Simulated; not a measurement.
# Se on an O site in ZrSiO4, calculated

All numbers are calculated (PBE, no spin polarisation, no spin-orbit coupling; PAW set soft_2, 420 eV, k-mesh 2×2×2), not measured.

The relaxed host crystal (Kohn–Sham gap 4.59 eV):

```
Zr Si O
1.0
    -3.33876    3.33876    3.01174
     3.33876   -3.33876    3.01174
     3.33876    3.33876   -3.01174
Zr Si O
2 2 8
Direct
  0.00000 0.00000 0.00000
  0.75000 0.25000 0.50000
  0.50000 0.50000 0.00000
  0.25000 0.75000 0.50000
  0.13591 0.31967 0.81624
  0.06967 0.75342 0.68376
  0.06967 0.38591 0.31624
  0.50342 0.31967 0.18376
  0.68033 0.49658 0.81624
  0.61409 0.93033 0.68376
  0.24658 0.93033 0.31624
  0.68033 0.86409 0.18376
```

Supercell of 36 atoms, rows of the matrix [[1,0,1],[0,1,1],[-2,-2,-1]] times the cell vectors; Se on an O site at (0.136, 0.320, 0.816) in fractions of the cell above. Atoms are relaxed at the host's cell.

Distances from the Se atom (Å), by shell of the perfect crystal:

```
shell      perfect crystal    relaxed, charge 0
 1 Si                 1.64                 2.08
 1 Zr                 2.15                 2.37
 1 Zr                 2.28                 2.59
  2 O  2.48 (2.45 to 2.51)  2.66 (2.58 to 2.73)
```

```json
{"charge": "0", "gap of the cell on the mesh (eV)": "3.19", "carriers": "none in the bands"}
```

On this mesh the host's own supercell has a gap of 4.62 eV.

Formation energy of the neutral defect: 7.41 eV, taking atoms from and to the elements' standard states (no corrections for gases), so it belongs to those chemical potentials alone.

Caveats: semilocal functionals make gaps too small, which shifts levels too; small supercell, so energies and levels can be off by tenths of an eV; the atoms kept the symmetry of the start, so a distorted state could lie lower.

Selenium fits the oxygen site electronically but not sterically. As a group 16 element it can take over oxygen's formal 2− state, consistent with the absence of carriers in the bands. Selenide is much larger than oxide, however, and all the listed neighbours move outwards, silicon most of all. Even so, the Si–Se distance of 2.08 Å remains shorter than a normal single bond, and the Zr–Se contacts are also rather short, so the surrounding framework holds selenium under compression. This strain, together with the exchange of strong Si–O and Zr–O bonds for weaker bonds to selenium, probably accounts for most of the 7.41 eV formation energy. Oxygen-poor conditions would lower this cost at a fixed selenium chemical potential.

The gap narrows from 4.62 to 3.19 eV, probably because filled Se 4p states, less tightly bound than O 2p, lie above the host valence band. The gap alone doesn't prove that assignment, since an empty Se-related antibonding state below the conduction band would also narrow it. Whether selenium would prefer a cation site in an oxidised form remains open.

Cost: 4 of the runs behind this (inputs of 12 to 36 atoms) took 7 to 52 s of wall time each, on 8 threads of Arm Neoverse V1. Among them: PBE single point (36 atoms), 7 s; PBE cell relaxation (12 atoms), 23 s; PBE relaxation (36 atoms), 52 s. Launch command: `dft run input.yaml --threads 8 --pin off --max-ram 16384MiB --backend cpu --events-out ev --progress --plain --runs-dir out`. Each time covers all that its run computed. The machines were shared with other jobs. The program was a development build.
